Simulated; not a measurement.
# Hf2CN (R-3m): zero-pressure volume and bulk modulus with PBEsol

The task here is to estimate one member of a computed series from the others.

Computed with an electronic-structure code (DFT PBEsol, scalar-relativistic, plane waves, PAW, unless a step's input says otherwise).

1 further run of the same task is left out (it didn't finish). Runs told in other sessions of the task aren't counted.

### The structure to begin with

It takes space group R-3m (No. 166, trigonal). The conventional cell has a = 3.234 Å, b = 3.234 Å, c = 15.865 Å, α = 90.00°, β = 90.00°, γ = 120.00°. Around C (site symmetry -3m) lie 6 Hf at 2.28 Å. Around Hf (site symmetry 3m) lie 3 C at 2.28 Å and 3 N at 2.30 Å. N (site symmetry -3m) has 6 Hf at 2.30 Å in its first shell of neighbours.

As a file:

```
CELL_PARAMETERS angstrom
1.61682 0.93347 5.28830
-1.61682 0.93347 5.28830
0.00000 -1.86694 5.28830
ATOMIC_POSITIONS crystal
C 0.00000 0.00000 0.00000
Hf 0.74863 0.74863 0.74863
Hf 0.25137 0.25137 0.25137
N 0.50000 0.50000 0.50000
```

At PBE, an earlier run found 4.73 GPa for this cell of 11.972 Å³/atom (8×8×8 mesh), metallic. The cell is compressed at this level.

Set-up of the first run:

input.yaml

```yaml
crystal:
  lattice:
    - [1.6168180621, 0.9334703434, 5.2883049738]
    - [-1.6168180621, 0.9334703434, 5.2883049738]
    - [0.0, -1.8669406868, 5.2883049738]
  atoms:
    - { symbol: C, position: [0.0, 0.0, 0.0] }
    - { symbol: Hf, position: [0.7486296203, 0.7486296203, 0.7486296203] }
    - { symbol: Hf, position: [0.2513703797, 0.2513703797, 0.2513703797] }
    - { symbol: "N", position: [0.5, 0.5, 0.5] }
basis:
  ecutwfc: 420
  ecutrho_ratio: 4
kpoints:
  mp_grid: { grid: [8, 8, 8] }
hamiltonian:
  xc: pbesol
scf:
  occupations: { method: gaussian, width: 0.05 }
output:
  forces: true
  stress: true
  eigenvalues: true
relax:
  f_tol: 0.02
  max_steps: 40
  cell: { stress_tol: 0.2, fix: [volume] }
```

Started as:

```
$ dft run input.yaml --threads 4 --pin off --max-ram 8192MiB --backend cpu --events-out ev --progress --plain --runs-dir out
```

Among the steps run: At the given cell; Stepping to 11.744 Å³/atom; Stepping to 11.840 Å³/atom; Volume × 0.98 of the new zero; Volume × 1.02 of the new zero; Volume × 0.96 of the new zero; Volume × 1.04 of the new zero.

One table of the session follows, with a row left open; its other results are not shown here.

It belongs to the step «Energy and pressure against volume». 

```
volume (Å³/atom)  energy (meV/atom)  pressure (GPa)
          11.367              16.85           11.80
          11.604               4.05            5.60
          11.840               0.00            0.01
          12.077                  ?               ?
          12.314              14.63           -9.59
```

**Question.** Estimate the row for volume (Å³/atom) = 12.077.

Worked estimate for «energy (meV/atom)». A straight line through the neighbours (11.840, 0.00) and (12.314, 14.63) gives 0.00 + (14.63 − 0.00) × (12.077 − 11.840) / (12.314 − 11.840) = 7.32; a parabola fitted to 3 rows on both sides gives 3.52.

The run gave: energy (meV/atom): 3.77; pressure (GPa): -5.04. In «energy (meV/atom)» the line misses by +3.55 and the parabola by -0.25.

Wall times with 4 atoms in the input, where recorded: PBE fixed-volume relaxation, 7.9 s; PBEsol fixed-volume relaxation (7 runs), 8 to 12 s each. They ran on 4 threads of Arm Neoverse V1. The times give a sense of scale, and aren't a controlled comparison. The hosts were shared, so the times are rough. The program was a development build.
